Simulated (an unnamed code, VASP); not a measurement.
## MgB2: VASP and the unnamed code over several settings

```
CELL_PARAMETERS angstrom
3.02202 0.00000 0.00000
-1.51101 2.61715 0.00000
0.00000 0.00000 3.45108
ATOMIC_POSITIONS crystal
Mg 0.00000 0.00000 0.00000
B 0.66667 0.33333 0.50000
B 0.33333 0.66667 0.50000
```

Change from the starting cell: volume scaled by 0.94.

Single points on this cell with VASP 6.6.1 and the unnamed code. Each row is one pair of runs. Alike in all rows: spin: off; k mesh: 10 × 10 × 8; smearing: fermi-dirac, width 0.05 eV; VASP's potentials, cutoff: VASP PAW PBE potentials, release 64 (Mg, B), 520 eV.

```tsv
level	unnamed code's potentials, cutoff	gap on the k mesh at the Fermi level (eV), VASP	gap on the k mesh at the Fermi level (eV), the unnamed code	pressure (GPa), VASP	pressure (GPa), the unnamed code	largest component of the traceless stress (GPa), VASP	largest component of the traceless stress (GPa), the unnamed code
PBE	unnamed-code PAW, 420 eV	none	none	9.2	9.4	2.68	2.55
PBE	PseudoDojo stringent (PBE files), 1143 eV	none	none	9.2	9.4	2.68	2.44
PBEsol	unnamed-code PAW, 420 eV	none	none	7.1	7.0	2.85	2.70
```

Pressure (GPa): the two programs differ by at most 0.22; largest component of the traceless stress (GPa): the two programs differ by at most 0.237.

A gap of «none» marks a metal or a gap that the smearing closes.

Caveats: the PAW data sets were made with another functional, which shifts forces and pressure a little (VASP); the PAW data sets come from PBE, with cores solved anew for the run's functional, which leaves a small shift of forces and pressure (unnamed code).

Wall times: PBE single point in the unnamed code (2 runs), 1.1 to 1.5 s each on 1 to 2 threads; PBEsol single point in the unnamed code, 1.4 s on one thread. They ran on various Intel Xeon processors. The hosts were shared, so the times are rough. The unnamed code was a development build.
